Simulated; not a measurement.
Geometry optimisation: input, command and trajectory.

```yaml
crystal:
  lattice:
    - [-2.0749672064, 2.0749672064, 6.8112228256]
    - [2.0749672064, -2.0749672064, 6.8112228256]
    - [2.0749672064, 2.0749672064, -6.8112228256]
  atoms:
    - { symbol: Ba, position: [0.0, 0.0, 0.0] }
    - { symbol: Zn, position: [0.75, 0.25, 0.5] }
    - { symbol: Zn, position: [0.25, 0.75, 0.5] }
    - { symbol: As, position: [0.6360245128, 0.6360245128, 0.0] }
    - { symbol: As, position: [0.3639754872, 0.3639754872, 0.0] }
basis:
  ecutwfc: 420
kpoints:
  mp_grid: { grid: [12, 12, 12] }
hamiltonian:
  xc: lda
scf:
  occupations: { method: gaussian, width: 0.1 }
output:
  forces: true
  stress: true
  eigenvalues: true
relax:
  adjacent_minimum: "off"
  f_tol: 0.005
  max_steps: 50
  cell: { stress_tol: 0.05 }
```

```bash
dft run input.yaml --threads 2 --pin off --max-ram 5120MiB --backend cpu --events-out ev --progress --plain --runs-dir out
```

Method: DFT LDA, scalar-relativistic, plane waves, PAW.

Of 6 frames 6 are shown, positions in Å and forces in eV/Å; the SCF threshold varies from step to step. Steps run on the plane waves of an earlier cell, with a Pulay correction in the pressure. The basis is chosen afresh for the last frame, the zero of the energies, and at times for earlier ones too; energy and pressure step there, also at an unchanged geometry.

```xyz
5
Lattice="-2.0750 2.0750 6.8112 2.0750 -2.0750 6.8112 2.0750 2.0750 -6.8112" Properties=species:S:1:pos:R:3:forces:R:3 pbc="T T T" step=1 free_energy_over_end_meV_per_atom=35.35 pressure_GPa=-5.11
Ba    0.0000    0.0000    0.0000    0.0000    0.0000    0.0000
Zn    0.0000    2.0750    3.4056    0.0000    0.0000    0.0000
Zn    2.0750    0.0000    3.4056    0.0000    0.0000    0.0000
As    0.0000    0.0000    8.6642    0.0000    0.0000    0.3214
As    0.0000    0.0000    4.9582    0.0000    0.0000   -0.3214
5
Lattice="-2.0033 2.0033 6.6072 2.0033 -2.0033 6.6072 2.0033 2.0033 -6.6072" Properties=species:S:1:pos:R:3:forces:R:3 pbc="T T T" step=2 free_energy_over_end_meV_per_atom=1.59 pressure_GPa=0.12
Ba    0.0000    0.0000    0.0000    0.0000    0.0000    0.0000
Zn    0.0000    2.0033    3.3036    0.0000    0.0000    0.0000
Zn    2.0033    0.0000    3.3036    0.0000    0.0000    0.0000
As    0.0000    0.0000    8.3628    0.0000    0.0000    0.2694
As    0.0000    0.0000    4.8515    0.0000    0.0000   -0.2694
5
Lattice="-2.0134 2.0134 6.6040 2.0134 -2.0134 6.6040 2.0134 2.0134 -6.6040" Properties=species:S:1:pos:R:3:forces:R:3 pbc="T T T" step=3 free_energy_over_end_meV_per_atom=-0.04 pressure_GPa=0.07
Ba    0.0000    0.0000    0.0000    0.0000    0.0000    0.0000
Zn    0.0000    2.0134    3.3020    0.0000    0.0000    0.0000
Zn    2.0134    0.0000    3.3020    0.0000    0.0000    0.0000
As    0.0000    0.0000    8.4010    0.0000    0.0000   -0.1136
As    0.0000    0.0000    4.8071    0.0000    0.0000    0.1136
5
Lattice="-2.0146 2.0146 6.5861 2.0146 -2.0146 6.5861 2.0146 2.0146 -6.5861" Properties=species:S:1:pos:R:3:forces:R:3 pbc="T T T" step=4 free_energy_over_end_meV_per_atom=-0.36 pressure_GPa=-0.03
Ba    0.0000    0.0000    0.0000    0.0000    0.0000    0.0000
Zn    0.0000    2.0146    3.2931    0.0000    0.0000    0.0000
Zn    2.0146    0.0000    3.2931    0.0000    0.0000    0.0000
As    0.0000    0.0000    8.3649    0.0000    0.0000    0.0013
As    0.0000    0.0000    4.8073    0.0000    0.0000   -0.0013
5
Lattice="-2.0145 2.0145 6.5827 2.0145 -2.0145 6.5827 2.0145 2.0145 -6.5827" Properties=species:S:1:pos:R:3:forces:R:3 pbc="T T T" step=5 free_energy_over_end_meV_per_atom=-0.36 pressure_GPa=0.00
Ba    0.0000    0.0000    0.0000    0.0000    0.0000    0.0000
Zn    0.0000    2.0145    3.2914    0.0000    0.0000    0.0000
Zn    2.0145    0.0000    3.2914    0.0000    0.0000    0.0000
As    0.0000    0.0000    8.3603    0.0000    0.0000    0.0002
As    0.0000    0.0000    4.8052    0.0000    0.0000   -0.0002
5
Lattice="-2.0145 2.0145 6.5827 2.0145 -2.0145 6.5827 2.0145 2.0145 -6.5827" Properties=species:S:1:pos:R:3:forces:R:3 pbc="T T T" step=6 free_energy_over_end_meV_per_atom=0.00 pressure_GPa=0.00
Ba    0.0000    0.0000    0.0000    0.0000    0.0000    0.0000
Zn    0.0000    2.0145    3.2914    0.0000    0.0000    0.0000
Zn    2.0145    0.0000    3.2914    0.0000    0.0000    0.0000
As    0.0000    0.0000    8.3603    0.0000    0.0000   -0.0005
As    0.0000    0.0000    4.8052    0.0000    0.0000    0.0005
```

Time: 46 s on 2 threads of AMD EPYC 9B45 (Zen 5) (shared host), peak memory 0.89 GiB.